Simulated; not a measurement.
## Al2Au: the effect of functional

The system is Al2Au.

```
Au Al
1.0
     0.00000    3.00000    3.00000
     3.00000    0.00000    3.00000
     3.00000    3.00000    0.00000
Au Al
1 2
Cartesian
  0.0000 0.0000 0.0000
  4.5000 4.5000 4.5000
  1.5000 1.5000 1.5000
```

Alike in all runs:

| Quantity | Value |
| --- | --- |
| Program | unnamed code |
| Task | equation of state |
| Potentials or basis | all-electron LAPW, scalar-relativistic |
| Basis error allowed | 0.002 eV/atom |
| k mesh | 8 × 8 × 8 |
| Occupations | fermi-dirac, width 0.05 eV |
| Spin | no spin polarisation |

One run gave: V0 of scaled cells 18.08 Å³/atom; B0 118 GPa. Which functional did it use?
A. LDA
B. r2SCAN
C. PBEsol

B.

| functional | V0 of scaled cells (Å³/atom) | B0 (GPa) |
| --- | --- | --- |
| LDA | 17.59 | 120 |
| PBEsol | 18.01 | 114 |
| r2SCAN | 18.08 | 118 |

Not every run made on this cell is shown here.

Wall-clock times with 3 atoms in the input: LDA equation of state, 1.9 min; PBEsol equation of state, 1.9 min; r2SCAN equation of state, 2.2 min. They ran on 2 threads of AMD EPYC 7571. This isn't a like-for-like benchmark. The hosts were shared, so the times are rough. The program was a development build.
